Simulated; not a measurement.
What moves the pressure of RbCl?

```yaml
crystal:
  lattice:
    - [0.00000, 3.27400, 3.27400]
    - [3.27400, 0.00000, 3.27400]
    - [3.27400, 3.27400, 0.00000]
  atoms:
    - { symbol: Rb, position: [0.00000, 0.00000, 0.00000] }
    - { symbol: Cl, position: [0.50000, 0.50000, 0.50000] }
```

Atom numbers follow the list: Rb1, Cl2.

The cell is COD entry 8103714, as deposited and not checked against the literature; nothing was relaxed. It differs from other determinations.

These are results of DFT, PBE, all-electron LAPW, scalar-relativistic, not measurements.

Settings: a Γ-centred 7×7×7 k mesh, Fermi–Dirac smearing of 0.02 eV, basis error target 1 meV/atom, no spin polarisation.

In this reference run the pressure is 1.2 GPa (positive in compression). Each change below is made alone, on the same k mesh, with fractional coordinates held unless an atom is moved; x, y and z are the Cartesian axes.

(1) One change shifts the pressure by 0.0 GPa. Which?
A. atom 1 (Rb) moved by (0.0289, 0.0289, 0.0289) Å
B. functional lda
C. functional r2scan
D. functional pbesol
E. volume scaled by 0.975

## Answers

(1) A. The others give: volume scaled by 0.975, +0.5 GPa; functional pbesol, -1.2 GPa; functional r2scan, -0.6 GPa; functional lda, -2.6 GPa.

Timing: 6 timed runs behind this (inputs of 2 atoms) took 3.7 to 13 s of wall time each (median 7.9 s), on one thread of Arm Neoverse V1 or Intel Xeon Platinum 8259CL (Skylake/Cascade Lake). Launch command: `dft run input.yaml --threads 1 --pin off --max-ram 2048MiB --backend cpu --events-out ev --progress --plain --runs-dir out`. The hosts were shared, and the program was a development build.
